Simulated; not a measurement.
**Two inputs for ScBiO3**

This input was run with an electronic-structure code:

```yaml
crystal:
  lattice:
    - [5.909651, 0.0, 0.0]
    - [0.0, 8.104093, 0.0]
    - [0.0, 0.0, 5.600617]
  atoms:
    - { symbol: Sc, position: [0.5, 0.0, 0.0] }
    - { symbol: Sc, position: [0.5, 0.5, 0.0] }
    - { symbol: Sc, position: [0.0, 0.0, 0.5] }
    - { symbol: Sc, position: [0.0, 0.5, 0.5] }
    - { symbol: Bi, position: [0.045605, 0.25, 0.010567] }
    - { symbol: Bi, position: [0.545605, 0.25, 0.489433] }
    - { symbol: Bi, position: [0.454395, 0.75, 0.510567] }
    - { symbol: Bi, position: [0.954395, 0.75, 0.989433] }
    - { symbol: O, position: [0.537089, 0.75, 0.115348] }
    - { symbol: O, position: [0.806929, 0.057716, 0.186475] }
    - { symbol: O, position: [0.806929, 0.442284, 0.186475] }
    - { symbol: O, position: [0.306929, 0.057716, 0.313525] }
    - { symbol: O, position: [0.306929, 0.442284, 0.313525] }
    - { symbol: O, position: [0.037089, 0.75, 0.384652] }
    - { symbol: O, position: [0.962911, 0.25, 0.615348] }
    - { symbol: O, position: [0.693071, 0.557716, 0.686475] }
    - { symbol: O, position: [0.693071, 0.942284, 0.686475] }
    - { symbol: O, position: [0.193071, 0.557716, 0.813525] }
    - { symbol: O, position: [0.193071, 0.942284, 0.813525] }
    - { symbol: O, position: [0.462911, 0.25, 0.884652] }
kpoints:
  mp_grid: { grid: [4, 3, 5] }
scf:
  occupations: { method: fermi_dirac, width: 0.02 }
  convergence: { dr2_threshold: 1.0e-09 }
hamiltonian:
  xc: pbe
  pseudopotentials: { kind: paw }
  hubbard: { sites: [{ species: Sc, l: d, u_eff: 5.0 }], double_counting: fll }
output:
  forces: true
  stress: true
  populations: true
  efg:
    quadrupole_moments_barn: { Sc: -0.22, Bi: -0.516, O: -0.02558 }
    contact_densities: true
```

It converged. Of its output the block on the nuclei alone is shown, without the SCF iterations, energies, forces and stress (one atom of each set):

```
--- PAW observables at the nuclei: V_zz in 10²¹ V/m², potentials from the cell's mean, atoms counted from 1 ---
  atom   1  Sc V_zz =    -0.406435   η = 0.7496   by run symmetry: allowed   C_q = +2.1621 MHz
            electrostatic potential = -2371.784295 V   contact ρ = 48561.387018 e/Å³
  atom   5  Bi V_zz =   -13.374090   η = 0.6251   by run symmetry: allowed   C_q = +166.8662 MHz
            electrostatic potential = -17830.544385 V   contact ρ = 17906896.202145 e/Å³
  atom   9  O  V_zz =    +4.141133   η = 0.0594   by run symmetry: allowed   C_q = -2.5614 MHz
            electrostatic potential = -627.970248 V   contact ρ = 2158.080912 e/Å³
  atom  10  O  V_zz =    +2.175498   η = 0.8199   by run symmetry: allowed   C_q = -1.3456 MHz
            electrostatic potential = -628.023832 V   contact ρ = 2158.079034 e/Å³
```

Q: Can these gradients be trusted, and how do they compare with a run on standard settings?

A: As results of these settings, within the limits told below. Against the standard input the change is `hamiltonian.hubbard`: not typed → {sites: [{species: Sc, l: d, u_eff: 5.0}], double_counting: fll}; `scf.convergence.dr2_threshold`: not typed → 1e-09. A site carries the number of its first atom; V_zz in 10²¹ V/m².

| site | atom | V_zz standard | η standard | V_zz here | η here |
| --- | --- | --- | --- | --- | --- |
| Sc | 1 | -0.40 | 0.76 | -0.41 | 0.75 |
| Bi | 5 | -13.61 | 0.61 | -13.37 | 0.63 |
| O9 | 9 | 4.17 | 0.12 | 4.14 | 0.06 |
| O10 | 10 | -2.45 | 0.83 | 2.18 | 0.82 |

The largest change of V_zz along a kept axis is on Bi, from -13.61 to -13.37. The whole tensor moves most on O10, by 0.48 along its most changed direction. In per cent, |V_zz| changes by -2 on Bi, -1 on O (all sites that start above 0.5, bar those whose gradient vanishes or changes sign or whose main axis turns by over 40°). On O10 the largest principal value lies along another axis in the second run, so the two V_zz can't be compared directly. At these positions the changed run has forces up to 0.3 eV/Å, so its atoms aren't at their own equilibrium. Its pressure is 3 GPa, against 0 GPa in the reference run. SCF iterations: 6 and 11.

On the reference run: Spin–orbit coupling is left out, which by the program's warning shifts gradients at and beside heavy atoms such as Bi by some per cent, and by up to a factor of two.

Of two timed runs behind this (inputs of 20 atoms), the shorter took 52 s of wall time and the longer 76 s, on one thread of Arm Neoverse V1. Launch command: `dft run input.yaml --threads 1 --pin off --max-ram 2560MiB --backend cpu --events-out ev --progress --plain --runs-dir out`. The hosts were shared with other jobs. The program was a development build.
